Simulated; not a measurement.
Crystal: CoSn2.

```
Sn Co
1.0
    -3.18250    3.18250    2.72850
     3.18250   -3.18250    2.72850
     3.18250    3.18250   -2.72850
Sn Co
4 2
Direct
  0.83166 0.65607 0.51030
  0.34344 0.83987 0.18164
  0.16290 0.34048 0.48954
  0.65787 0.14899 0.82102
  0.74899 0.74848 0.99474
  0.25023 0.25236 0.99656
```

The cell isn't the ideal one: atoms moved at random, drawn with an rms of 0.05 Å.

A run of the program on this cell left the log below. Logs are shortened: lines on timing, memory, paths and dates and some standing lists are left out, and cuts for length are marked.

```text
Warning: RAYON_NUM_THREADS=2 ignored (pool sized by the plan → 2); use --threads N
Engine: dft, x86_64-unknown-linux-gnu
Pseudopotentials: kind: paw
Pseudopotential: Sn, paw, valence charge 14, recommended cutoff 420 eV (normal), Sn.paw
Pseudopotential: Co, paw, valence charge 17, recommended cutoff 420 eV (normal), Co.paw
Functional definition: PBE
  parameter kappa = 0.804
  parameter beta = 0.06672455060314922
  exchange = pbe_x(kappa = kappa, mu = beta*pi^2/3)
  correlation = pbe_c(beta = beta)
Crystal: 6 atoms, lattice volume = 110.540 Å³
Basis set: ecut = 420 eV, 2169 PW (Γ), exchange–correlation on 72×72×72 points (8 copies of the dense FFT grid, shifted against one another)
Bands: 57, of which v1, the nominal top of the filled ones, is band 45 counted from 1 (44 counted from 0)
Symmetry: 1 space group operations
Space group: P1 (ITA 1), of the structure as read, at distance tolerance 4.8e-5 Å
Magnetic group: BNS 1.1 (UNI 1), of the structure as read, at distance tolerance 4.8e-5 Å
k-points: 172 of 343 (time reversal used)
[... 49 lines left out ...]
  E_vxc        = -795.439901  (∫ρ·V_xc dr)
  E_paw        = -19590.890639  (= ΣΔE_a)
  E_vpaw       = -2424.054265  (= ΣTr[D̂ρ^β])
  E_aug_tail   = 0.000096  (compensation charges beyond the density's cutoff)
  E_ewald      = -10446.281926
  E_smearing   = -0.022708  (= −TS)
  E_closure    = -0.000000  (closes the sum)
  Σ components = -34349.309706   (vs F -34349.309706, Δ=0.00e0)
--- Forces (eV/Å), atoms counted from 1 ---
  atom   1  Sn    -0.06558976    -0.40465319     0.44536971
  atom   2  Sn    -0.41838806    -0.52017998    -0.10125278
  atom   3  Sn    -0.15469401     0.44763441    -0.39585869
  atom   4  Sn     0.63828853     0.16309827     0.21546381
  atom   5  Co     0.06634923     0.21561046    -0.18781680
  atom   6  Co    -0.06596293     0.09849015     0.02409310
  max |Σ_I F_I| component: 3.00e-6 eV/Å
--- Stress (GPa, compression-positive) ---
        1.198596       0.206427      -0.320387
        0.206427       1.138162       0.041992
       -0.320387       0.041992       1.172273
  P = ⅓ Tr σ = 1.1697 GPa (11.697 kbar)
--- Band table (eV; the first three rows and the last of 344) ---
  k-point 0 ↑: bands = ["-79.5637", "-79.5575", "-42.9050", "-42.8977", "-42.8941", "-42.8849", "-42.8772", "-42.8346", "-6.7684", "-6.7314", "-6.7130", "-6.7038", "-6.6958", "-6.6866", "-6.6679", "-6.6525", "-6.6405", "-6.5993", "-6.5709", "-6.5544", "-6.5462", "-6.5381", "-6.5280", "-6.5158", "-6.5037", "-6.4749", "-6.4710", "-6.4628", "2.8164", "8.6916", "9.6780", "9.7073", "11.3193", "11.4252", "11.4545", "11.8625", "12.3401", "12.5138", "12.5917", "12.8337", "12.9947", "13.4342", "13.8011", "13.8738", "14.3205", "14.3396", "15.2610", "15.2998", "15.3204", "15.3304", "17.5176", "19.8118", "19.9317", "20.0402", "20.4736", "22.5290", "25.9091"]
  k-point 1 ↑: bands = ["-79.5636", "-79.5575", "-42.9050", "-42.8977", "-42.8941", "-42.8849", "-42.8772", "-42.8346", "-6.7835", "-6.7389", "-6.7293", "-6.6975", "-6.6936", "-6.6824", "-6.6655", "-6.6338", "-6.6285", "-6.5976", "-6.5725", "-6.5662", "-6.5572", "-6.5233", "-6.5214", "-6.5160", "-6.5057", "-6.4918", "-6.4698", "-6.4479", "2.9743", "8.1555", "9.1930", "9.6888", "10.9890", "11.4107", "11.7835", "11.9680", "12.1306", "12.5855", "12.7207", "12.9825", "13.0665", "13.7178", "13.8210", "14.2865", "14.3274", "14.4417", "15.2913", "15.6336", "15.7129", "15.7329", "17.7046", "18.2788", "18.5740", "21.7071", "22.0431", "22.5140", "24.5095"]
  k-point 2 ↑: bands = ["-79.5636", "-79.5575", "-42.9050", "-42.8977", "-42.8941", "-42.8849", "-42.8772", "-42.8346", "-6.8063", "-6.7576", "-6.7414", "-6.6901", "-6.6813", "-6.6789", "-6.6664", "-6.6255", "-6.6139", "-6.5902", "-6.5735", "-6.5704", "-6.5663", "-6.5252", "-6.5133", "-6.5101", "-6.5078", "-6.4982", "-6.4590", "-6.4413", "3.4425", "6.8250", "8.7302", "9.6791", "11.1597", "11.2151", "11.5230", "11.6633", "12.4336", "12.8484", "12.9857", "13.0329", "13.3668", "13.6667", "13.8224", "14.2594", "14.3327", "15.1840", "15.6219", "16.2441", "16.7086", "16.8183", "17.4994", "18.1818", "18.4120", "21.2764", "21.8683", "22.1411", "24.1117"]
  k-point 171 ↓: bands = ["-79.5627", "-79.5583", "-42.9009", "-42.8958", "-42.8888", "-42.8836", "-42.8777", "-42.8469", "-6.8064", "-6.7904", "-6.7567", "-6.6972", "-6.6722", "-6.6674", "-6.6453", "-6.6360", "-6.6277", "-6.6004", "-6.5725", "-6.5661", "-6.5456", "-6.5382", "-6.5089", "-6.5021", "-6.4900", "-6.4873", "-6.4627", "-6.4393", "3.8810", "7.1725", "7.3175", "8.1968", "11.2505", "11.5518", "11.7914", "12.1678", "12.9591", "12.9967", "13.0587", "13.1514", "13.5809", "13.7670", "13.8617", "14.4110", "14.5374", "15.1048", "15.6720", "16.1793", "16.9363", "17.3965", "18.0177", "19.0680", "19.2632", "20.2497", "20.6923", "21.1492", "23.4203"]
```

Task: What input gives this log?

Result: Single point with PBE, collinear spin, ferromagnetic start. The files as run (others can give the same):

input.yaml
```yaml
crystal:
  lattice:
    - [-3.1825, 3.1825, 2.7285]
    - [3.1825, -3.1825, 2.7285]
    - [3.1825, 3.1825, -2.7285]
  atoms:
    - { symbol: Sn, position: [0.831664, 0.656067, 0.510298] }
    - { symbol: Sn, position: [0.343436, 0.839872, 0.18164] }
    - { symbol: Sn, position: [0.162905, 0.340476, 0.489537] }
    - { symbol: Sn, position: [0.657866, 0.148994, 0.82102] }
    - { symbol: Co, position: [0.748995, 0.74848, -0.005255], spin: 2.0 }
    - { symbol: Co, position: [0.250235, 0.252357, -0.003443], spin: 2.0 }
hamiltonian:
  xc: pbe
  pseudopotentials: { kind: paw }
magnetization:
  spin_polarized: true
kpoints:
  mp_grid: { grid: [7, 7, 7] }
scf:
  occupations: { method: fermi_dirac, width: 0.05 }
output:
  forces: true
  stress: true
  eigenvalues: true
```

Potentials or basis: built-in PAW.
The run is started by
```sh
$ dft run input.yaml --threads 2 --pin off --max-ram 5120MiB --backend cpu --events-out ev --progress --plain --runs-dir out
```

Caveat: the starting moments collapsed, and a magnetic state may lie lower; the starting moments weren't kept.

Time and hardware: the PBE single point behind this (6 atoms in its input) needed 52 s of wall time on 2 threads of AMD EPYC 9B45 (Zen 5), with a peak memory of 1.6 GiB. The host was shared, so the time is rough. The program was a development build.
